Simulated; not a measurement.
Bi2Pd (Urvantsevite):

```xyz
3
Lattice="-1.6810 1.6810 6.4915 1.6810 -1.6810 6.4915 1.6810 1.6810 -6.4915" Properties=species:S:1:pos:R:3 pbc="T T T"
Bi    0.0000    0.0000    8.2702
Bi    0.0000    0.0000    4.7128
Pd    0.0000    0.0000    0.0000
```

```yaml
Program: an electronic-structure code
Task: relaxation of cell and atoms
Functional: PBEsol
Dispersion: D3(BJ)
Potentials_or_basis: built-in PAW
Cutoff: "420 eV (not typed: the program's choice for these potentials)"
k_mesh: 11 × 11 × 11
Occupations: fermi-dirac, width 0.05 eV
Spin: no spin polarisation
```

At the start: volume 24.46 Å³/atom.

Task: Where does the relaxation end?

Result: It ends after 6 steps and the volume is 22.79 Å³/atom (-6.8 %); space group I4/mmm (No. 139, to 0.05 Å).

The path:
```tsv
step	energy change (eV)	largest force (eV/Å)	volume (Å³)
1	0.0000	0.1016	73.37
2	-0.0399	0.0507	65.20
3	-0.0824	0.0283	68.96
4	-0.0844	0.0155	68.39
5	-0.0845	0.0028	68.37
6	-0.0832	0.0025	68.37
```

Final structure:
```
Bi Pd
1.0
    -1.65435    1.65435    6.24502
     1.65435   -1.65435    6.24502
     1.65435    1.65435   -6.24502
Bi Pd
2 1
Direct
  0.64039 0.64039 0.00000
  0.35961 0.35961 0.00000
  0.00000 0.00000 0.00000
```

Caveat: the plane-wave basis is chosen anew once the cell has moved, so the energies of steps on either side of that aren't comparable; pairwise dispersion overbinds metals, which lowers pressure and volume; the PAW data sets come from PBE, with cores solved anew for the run's functional, which leaves a small shift of forces and pressure.

Run time: the PBEsol+D3(BJ) cell relaxation behind this (3 atoms in its input) took 26 s on 2 threads of Intel Xeon Platinum 8488C (Sapphire Rapids), with a peak memory of 0.6 GiB. Command: `dft run input.yaml --threads 2 --pin off --max-ram 5632MiB --backend cpu --events-out ev --progress --plain --runs-dir out`. The host was shared, and the program was a development build.
